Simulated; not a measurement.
# MnAu under changes of volume

One of the cells (16.503 Å³/atom); the others are scaled copies at fixed shape and fractional positions:

```
CELL_PARAMETERS angstrom
3.20776 0.00000 0.00000
0.00000 3.20776 0.00000
0.00000 0.00000 3.20776
ATOMIC_POSITIONS crystal
Au 0.00000 0.00000 0.00000
Mn 0.50000 0.50000 0.50000
```

The cell comes from a database or a generator and needn't be the stable form of this composition.

```yaml
Program: an electronic-structure code
Functional: HSE06
Potentials_or_basis: built-in PAW
Cutoff: "420 eV (not typed: the program's choice for these potentials)"
k_mesh: 6 × 6 × 6
Occupations: fermi-dirac, width 0.05 eV
Spin: collinear spin, ferromagnetic start
Starting_moments: "[0.0, 4.0] μB"
```

```tsv
volume (Å³/atom)	energy over the lowest point (meV/atom)	pressure (GPa)	moment (μB per cell)
15.513	?	?	?
15.843	45.31	11.5	4.49
16.173	24.88	8.2	4.50
16.503	10.92	5.2	4.50
16.834	2.88	2.6	4.51
17.164	0.00	0.2	4.51
17.494	1.67	-1.8	4.51
```

Q: What does the run at 15.513 Å³/atom give?

A: Energy over the lowest point 73.00 meV/atom; pressure 15.2 GPa; moment 4.47 μB per cell.

Worked out: A Birch-Murnaghan fit of order 3 (a polynomial in V^(-2/3)) to the other rows has its minimum at 17.20 Å³/atom with B0 = V·E''(V) = 114 GPa and B' = 5.3. It gives 73.21 meV/atom at 15.513 Å³/atom, against the run's 73.00, and -dE/dV = 15.5 GPa, against 15.2. A straight line through the other rows of the moment, of slope 0.0121 μB per Å³/atom, extrapolates to 4.49 μB, against the run's 4.47.

Energies are extrapolated to zero smearing.

Caveats: the magnetic or orbital state may not be the lowest; the PAW data sets come from PBE, with cores solved anew for the run's functional, which leaves a small shift of forces and pressure; the thresholds are loose for stress.

Run times: 7 timed runs behind this (HSE06 single point; inputs of 2 atoms) needed 22 to 40 s of wall time each (median 28 s), on one NVIDIA H100 GPU, with 2 threads of AMD EPYC 7R13 (Zen 3). The hosts were shared, and the program was a development build.
